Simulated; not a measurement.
# BeS (P1): convergence with scf convergence dr2 threshold

Aim: find how far scf convergence dr2 threshold must go before the results for BeS settle, at r2SCAN. This setting moves, with any that are tied to it; all else stays.

All numbers are computed with an electronic-structure code; they aren't measurements. Logs are shortened: lines on timing, memory, paths and dates and some standing lists are left out, and cuts for length are marked.

**1. The cell of the first run**

The typed cell holds 2 atoms: a = 3.429 Å, b = 3.429 Å, c = 3.429 Å, α = 60.00°, β = 60.00°, γ = 60.00°.

The cell isn't the ideal one: atoms moved at random, drawn with an rms of 0.05 Å.

**2. With scf convergence dr2 threshold 0.01**

Contents of input.yaml:

```yaml
crystal:
  lattice:
    - [0.0, 2.425, 2.425]
    - [2.425, 0.0, 2.425]
    - [2.425, 2.425, 0.0]
  atoms:
    - { symbol: S, position: [0.754625, 0.759516, 0.732758] }
    - { symbol: Be, position: [-0.002489, -0.009474, 0.001671] }
hamiltonian:
  xc: r2scan
  pseudopotentials: { kind: nc, source: spms }
kpoints:
  mp_grid: { grid: [7, 7, 7] }
scf:
  occupations: { method: fermi_dirac, width: 0.1 }
  convergence: { dr2_threshold: 0.01 }
output:
  forces: true
  stress: true
  eigenvalues: true
```

Potentials or basis: SPMS NC.

Run with:

```
$ dft run input.yaml --threads 2 --pin off --max-ram 5632MiB --backend cpu --events-out ev --progress --plain --runs-dir out
```

Output:

```text
Warning: hamiltonian.xc reads the kinetic-energy density τ on the library's norm-conserving files, and those of S, Be were made for PBE. This build holds files of S, Be that were made for r²SCAN, which a deck under this functional can read where it names no table (hamiltonian.pseudopotentials.accuracy or source), types no xc_functional and has no exact exchange, max_exx_coeff or level of output.embedding that keeps them out. To compare such runs, type hamiltonian.pseudopotentials: {kind: paw, frozen_core: stored} on both or, where PAW refuses one, {kind: nc, accuracy: standard}
Warning: scf.convergence.dr2_threshold = 1e-2 eV is looser than this run's default, which is 1e-7 eV or tighter. The error in the forces grows as the threshold's square root, so leave the key out unless less accurate forces are enough
Warning: output.stress: scf.convergence.dr2_threshold = 1e-2 eV is looser than the 2e-10 eV advised for a printed stress (1e-10 eV for each atom of the cell: 2). What an SCF threshold leaves in a stress goes as its square root, and in the free energy as the threshold itself, and one threshold admits the most on a small cell: of the crystals measured, under no hybrid functional and no lock of the moments, on runs that ended without the residual-converged pass, on stresses that held no estimate of that error, the worst erred by over 100 MPa in a component at 1e-7 eV an atom and by under 5 at 1e-10. Set scf.convergence.dr2_threshold to 2e-10 eV or tighter. The threshold is an SCF's pass mark: one that does not reach it within its budget of iterations ends unconverged, or closes short of it on a stop that the run arms, and scf.convergence.dr2_threshold's page says what that costs each kind of run
Warning: RAYON_NUM_THREADS=2 ignored (pool sized by the plan → 2); use --threads N
Engine: dft, x86_64-unknown-linux-gnu
Pseudopotentials: kind: nc
Pseudopotential: S, nc, valence charge 6, recommended cutoff 544.22772491976 eV (normal), S.nc.paw
Pseudopotential: Be, nc, valence charge 4, recommended cutoff 707.4960423956879 eV (normal), Be.nc.paw
Functional definition: r2SCAN
  parameter k0 = 0.174
  parameter k1 = 0.065
  parameter a1 = 4.9479
  exchange = r2scan_x(k0 = k0, k1 = k1, a1 = a1)
  correlation = r2scan_c
Crystal: 2 atoms, lattice volume = 28.521 Å³
Basis set: ecut = 707.4960423956879 eV, 1243 PW (Γ), exchange–correlation on 120×120×120 points (64 copies of the dense FFT grid, shifted against one another)
Bands: 9, of which v1, the nominal top of the filled ones, is band 5 counted from 1 (4 counted from 0)
Symmetry: 1 space group operations
Space group: P1 (ITA 1), of the structure as read, at distance tolerance 3.1e-5 Å
k-points: 172 of 343 (time reversal used)
Non-local potential: S, projectors of the file, l = 0: 2, l = 1: 2, l = 2: 2
Non-local potential: Be, projectors of the file, l = 0: 2, l = 1: 2
Initial density: superposition of atomic densities (chi_scale 0.1, normalization cell, long waves kept (reshape's long-wave potential 0.00 eV rms))
Initial wavefunctions: pseudopotential atomic-orbital guess
Functional: x = r2scan, c = r2scan; τ floored in thin density (d = 2e-4 eV/Å³)
SCF iter   1: F=—  HF=-672.177886 eV  |F-HF|=—  |Δ(HF+E_count)|=         —  Δρ=4.59e-2  dr2=5.73e-1  dr2_τ=8.32e-2  ethr=3.10e-3  ⟨swp⟩=6.1  Hψ=13923  notcnv=0
preconditioner: auto → none  [insulator: Δε(μ)=3.485 eV  Ē_g=13.703 eV  σ=0.100 eV  W_gap=1.00  n_scr=8 (ndim 8)  ℏωp=19.7 eV  f_vac=0.000  D(μ)=0.00/eV (n_scr^D=0)  ε∞_Penn≈3.1]
SCF iter   2: F=—  HF=-672.147970 eV  |F-HF|=—  |Δ(HF+E_count)|=   2.99e-2  Δρ=2.12e-2  dr2=1.01e-1  dr2_τ=2.27e-2  ethr=3.10e-3  ⟨swp⟩=3.0  Hψ=4226  notcnv=0
SCF iter   3: F=—  HF=-672.161926 eV  |F-HF|=—  |Δ(HF+E_count)|=   1.40e-2  Δρ=2.71e-3  dr2=1.75e-3  dr2_τ=9.01e-4  ethr=1.01e-3  ⟨swp⟩=3.4  Hψ=3068  notcnv=0
SCF iter   4: F=-672.162312 eV  HF=-672.162245 eV  |F-HF|=6.69e-5  |Δ(HF+E_count)|=   3.20e-4  Δρ=9.34e-4  dr2=1.07e-4  dr2_τ=7.64e-5  ethr=1.75e-5  ⟨swp⟩=8.3  Hψ=11174  notcnv=0
SCF 1 converged in 4 iterations: F = -672.162312 eV  dr2 = 1.07e-4
SCF converged after 4 iterations
Free energy (F): -672.162312 eV
Harris-Foulkes:  -672.162245 eV  (|F-HF|=6.69e-5)
Internal energy: -672.162312 eV  (E = F + TS)
E sigma→0 (E₀):  -672.162312 eV
Fermi energy:    7.250488 eV
--- Per-component energies (eV) ---
  E_band       = -190.610028
  E_kinetic    = 286.513180
  E_local      = -263.444893  (includes V_loc(G=0)·N_el)
  E_nonlocal   = -223.267699
  E_hartree    = 88.731418
  E_xc         = -149.750173
  E_vxc        = -177.545218  (∫ρ·V_xc dr)
  E_vtau       = 9.606860  (kinetic-family band-sum trace: ∫τ·v_τ [+ j·A + Jᵃ·Aᵃ] dr)
  E_ewald      = -410.944146
  E_smearing   = -0.000000  (= −TS)
  E_closure    = 0.000000  (closes the sum)
  Σ components = -672.162312   (vs F -672.162312, Δ=0.00e0)
--- Forces (eV/Å), atoms counted from 1 ---
  atom   1  S      0.05422536     0.24769685    -0.54354357
  atom   2  Be    -0.05421263    -0.24803242     0.54309169
  max |Σ_I F_I| component: 4.52e-4 eV/Å
--- Stress (GPa, compression-positive) ---
        1.334275       1.589470      -0.721788
        1.589470       1.298391      -0.206957
       -0.721788      -0.206957       1.162417
  P = ⅓ Tr σ = 1.2650 GPa (12.650 kbar)
--- Band table (eV; the first three rows and the last of 172) ---
  k-point 0: bands = ["-95.2882", "-8.9918", "5.1013", "5.3676", "5.5867", "11.5057", "11.5597", "11.6931", "11.9074"]
  k-point 1: bands = ["-95.2880", "-8.7561", "3.6852", "5.0727", "5.3108", "11.5134", "11.9886", "12.1279", "13.5608"]
  k-point 2: bands = ["-95.2880", "-8.1319", "1.2890", "4.5765", "4.8269", "11.4881", "12.5171", "12.8405", "15.9861"]
  k-point 171: bands = ["-95.2880", "-7.2325", "-0.2775", "3.1621", "4.0886", "11.5720", "12.9385", "13.3450", "17.1252"]
```

Run time: 16 s. Hardware: 2 threads of Intel Xeon at 2.50GHz (Skylake/Cascade Lake), shared host; peak memory 0.45 GiB.

Results:

```
Free energy            : -672.1623 eV
Pressure               : 1.3 GPa
Largest force          : 0.600 eV/Å
Band gap on the k mesh : 3.46 eV, indirect (least direct gap 5.92 eV)
```

**3. With scf convergence dr2 threshold 0.001**

Edit input.yaml of step 2 so:

```diff
@@ -15,3 +15,3 @@
   occupations: { method: fermi_dirac, width: 0.1 }
-  convergence: { dr2_threshold: 0.01 }
+  convergence: { dr2_threshold: 0.001 }
 output:
```

Potentials or basis: SPMS NC.

Run with:

```
$ dft run input.yaml --threads 2 --pin off --max-ram 5632MiB --backend cpu --events-out ev --progress --plain --runs-dir out
```

Run time: 17 s. Hardware: 2 threads of Intel Xeon at 2.50GHz (Skylake/Cascade Lake), shared host; peak memory 0.45 GiB.

What came out:

```yaml
Free_energy: -672.1623 eV
Pressure: 1.3 GPa
Largest_force: 0.600 eV/Å
Band_gap_on_the_k_mesh: 3.46 eV, indirect (least direct gap 5.92 eV)
```

**4. With scf convergence dr2 threshold 0.0001**

Edit input.yaml of step 3 so:

```diff
@@ -15,3 +15,3 @@
   occupations: { method: fermi_dirac, width: 0.1 }
-  convergence: { dr2_threshold: 0.001 }
+  convergence: { dr2_threshold: 0.0001 }
 output:
```

Run with:

```
$ dft run input.yaml --threads 2 --pin off --max-ram 5632MiB --backend cpu --events-out ev --progress --plain --runs-dir out
```

It took 16 s on 2 threads of Intel Xeon at 2.50GHz (Skylake/Cascade Lake), shared host; peak memory 0.45 GiB.

Results:

| Item | Value |
| --- | --- |
| Free energy | -672.1623 eV |
| Pressure | 1.3 GPa |
| Largest force | 0.600 eV/Å |
| Band gap on the k mesh | 3.46 eV, indirect (least direct gap 5.92 eV) |

**5. With scf convergence dr2 threshold 1e-05**

Edit input.yaml of step 4 so:

```diff
@@ -15,3 +15,3 @@
   occupations: { method: fermi_dirac, width: 0.1 }
-  convergence: { dr2_threshold: 0.0001 }
+  convergence: { dr2_threshold: 1.0e-05 }
 output:
```

Run with:

```
$ dft run input.yaml --threads 2 --pin off --max-ram 5632MiB --backend cpu --events-out ev --progress --plain --runs-dir out
```

It took 15 s on 2 threads of Intel Xeon at 2.50GHz (Skylake/Cascade Lake), shared host; peak memory 0.45 GiB.

What came out:

* Free energy: -672.1623 eV
* Pressure: 1.3 GPa
* Largest force: 0.600 eV/Å
* Band gap on the k mesh: 3.46 eV, indirect (least direct gap 5.92 eV)

**6. With scf convergence dr2 threshold 1e-06**

Edit input.yaml of step 5 so:

```diff
@@ -15,3 +15,3 @@
   occupations: { method: fermi_dirac, width: 0.1 }
-  convergence: { dr2_threshold: 1.0e-05 }
+  convergence: { dr2_threshold: 1.0e-06 }
 output:
```

Potentials or basis: SPMS NC.

Run with:

```
$ dft run input.yaml --threads 2 --pin off --max-ram 5632MiB --backend cpu --events-out ev --progress --plain --runs-dir out
```

It took 17 s on 2 threads of Intel Xeon at 2.50GHz (Skylake/Cascade Lake), shared host; peak memory 0.46 GiB.

It converged, with:

| Quantity | Value |
| --- | --- |
| Free energy | -672.1623 eV |
| Pressure | 1.3 GPa |
| Largest force | 0.600 eV/Å |
| Band gap on the k mesh | 3.46 eV, indirect (least direct gap 5.93 eV) |

**7. With scf convergence dr2 threshold 1e-07**

Edit input.yaml of step 6 so:

```diff
@@ -15,3 +15,3 @@
   occupations: { method: fermi_dirac, width: 0.1 }
-  convergence: { dr2_threshold: 1.0e-06 }
+  convergence: { dr2_threshold: 1.0e-07 }
 output:
```

Run with:

```
$ dft run input.yaml --threads 2 --pin off --max-ram 5632MiB --backend cpu --events-out ev --progress --plain --runs-dir out
```

Wall time 16 s (2 threads of Intel Xeon at 2.50GHz (Skylake/Cascade Lake), shared host); peak memory 0.45 GiB.

Results (log left out):

```yaml
Free_energy: -672.1623 eV
Pressure: 1.3 GPa
Largest_force: 0.600 eV/Å
Band_gap_on_the_k_mesh: 3.46 eV, indirect (least direct gap 5.93 eV)
```

**8. With scf convergence dr2 threshold 1e-09**

Edit input.yaml of step 7 so:

```diff
@@ -15,3 +15,3 @@
   occupations: { method: fermi_dirac, width: 0.1 }
-  convergence: { dr2_threshold: 1.0e-07 }
+  convergence: { dr2_threshold: 1.0e-09 }
 output:
```

Run with:

```
$ dft run input.yaml --threads 2 --pin off --max-ram 5632MiB --backend cpu --events-out ev --progress --plain --runs-dir out
```

Run time: 16 s. Hardware: 2 threads of Intel Xeon at 2.50GHz (Skylake/Cascade Lake), shared host; peak memory 0.45 GiB.

It converged, with:

| Property | Result |
| --- | --- |
| Free energy | -672.1623 eV |
| Pressure | 1.3 GPa |
| Largest force | 0.600 eV/Å |
| Band gap on the k mesh | 3.46 eV, indirect (least direct gap 5.93 eV) |

**9. With scf convergence dr2 threshold 1e-11**

Edit input.yaml of step 8 so:

```diff
@@ -15,3 +15,3 @@
   occupations: { method: fermi_dirac, width: 0.1 }
-  convergence: { dr2_threshold: 1.0e-09 }
+  convergence: { dr2_threshold: 1.0e-11 }
 output:
```

Potentials or basis: SPMS NC.

Run with:

```
$ dft run input.yaml --threads 2 --pin off --max-ram 5632MiB --backend cpu --events-out ev --progress --plain --runs-dir out
```

Wall time 17 s (2 threads of Intel Xeon at 2.50GHz (Skylake/Cascade Lake), shared host); peak memory 0.45 GiB.

The run converged. Its results:

| Property | Result |
| --- | --- |
| Free energy | -672.1623 eV |
| Pressure | 1.3 GPa |
| Largest force | 0.600 eV/Å |
| Band gap on the k mesh | 3.46 eV, indirect (least direct gap 5.93 eV) |

**10. Summary**

| scf convergence dr2 threshold | energy less the tightest run, at zero smearing (meV/atom) | gap on the mesh (eV) | SCF cycles | CPU time (s) | peak memory (GiB) |
| --- | --- | --- | --- | --- | --- |
| 0.01 | 0.01 | 3.456 | 4 | 32 | 0.45 |
| 0.001 | 0.01 | 3.456 | 4 | 32 | 0.45 |
| 0.0001 | 0.00 | 3.462 | 5 | 30 | 0.45 |
| 1e-05 | 0.00 | 3.462 | 5 | 29 | 0.45 |
| 1e-06 | 0.00 | 3.464 | 6 | 32 | 0.46 |
| 1e-07 | 0.00 | 3.464 | 7 | 31 | 0.45 |
| 1e-09 | 0.00 | 3.464 | 8 | 31 | 0.45 |
| 1e-11 | 0.00 | 3.464 | 9 | 32 | 0.45 |

Against the tightest run, the energy stays within 1 meV/atom from 0.01 on; the gap on the mesh stays within 0.01 eV from 0.01 on. The tightest run that finished is the yardstick and may itself not be fully converged.

Caveats: the meta-GGA runs on potentials made for a GGA; odd divisions of the mesh miss points on the zone boundary, where band edges often lie, so the gap on the mesh can be too wide; the potentials were made for another functional, which shifts forces and pressure.
